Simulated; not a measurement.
**HgBr2 under changes of volume**

One of the cells (32.728 Å³/atom); the others are scaled copies at fixed shape and fractional positions:

```
Hg Br
1.0
     2.31400   -3.40100    0.00000
     2.31400    3.40100    0.00000
     0.00000    0.00000   12.47600
Hg Br
2 4
Direct
  0.83130 0.16870 0.00410
  0.16870 0.83130 0.50410
  0.43630 0.56370 0.37330
  0.56370 0.43630 0.87330
  0.09940 0.90060 0.13460
  0.90060 0.09940 0.63460
```

```yaml
Program: an electronic-structure code
Functional: PBE
Potentials_or_basis: built-in PAW
Cutoff: "420 eV (not typed: the program's choice for these potentials)"
k_mesh: 7 × 7 × 3
Occupations: fermi-dirac, width 0.05 eV
Spin: no spin polarisation
```

```csv
volume (Å³/atom),energy over the lowest point (meV/atom),pressure (GPa),gap on the mesh (eV),largest force (eV/Å)
30.765,70.70,5.8,2.74,1.122
31.419,49.36,4.7,2.67,0.880
32.074,32.42,3.6,2.61,0.658
32.728,19.42,2.7,2.56,0.455
33.383,?,?,?,?
34.037,3.57,1.2,2.44,0.097
34.692,0.00,0.6,2.38,0.065
```

What does the run at 33.383 Å³/atom give?

Energy over the lowest point 9.93 meV/atom; pressure 1.9 GPa; gap on the mesh 2.50 eV; largest force 0.268 eV/Å.

Worked out: A Birch-Murnaghan fit of order 3 (a polynomial in V^(-2/3)) to the other rows has its minimum at 35.32 Å³/atom, just outside them, with B0 = V·E''(V) = 30 GPa and B' = 5.1 at fixed shape and positions, which overstates the stiffness. It gives 9.92 meV/atom at 33.383 Å³/atom, against the run's 9.93, and -dE/dV = 1.9 GPa, against 1.9. A straight line through the other rows of the gap, of slope -2.95 eV per unit of ln V, gives 2.50 eV, against the run's 2.50.

Energies are extrapolated to zero smearing.

Caveats: odd divisions of the mesh miss points on the zone boundary, where band edges often lie, so the gap on the mesh can be too wide; spin-orbit coupling is left out, which moves the levels of the heavy elements; this functional lacks dispersion, which binds the layers, so the pressure and a relaxed spacing across them are unreliable; forces of over 1 eV/Å show positions far from the minimum, so gaps and moduli don't describe the material at rest (some runs).

A mesh can miss the band edges.

Cost: 7 timed runs behind this (PBE single point; inputs of 6 atoms) needed 8 to 12 s of wall time each (median 9.3 s), on 2 threads of Arm Neoverse V2. Launch command: `dft run input.yaml --threads 2 --pin off --max-ram 5120MiB --backend cpu --events-out ev --progress --plain --runs-dir out`. The hosts were shared, and the program was a development build.
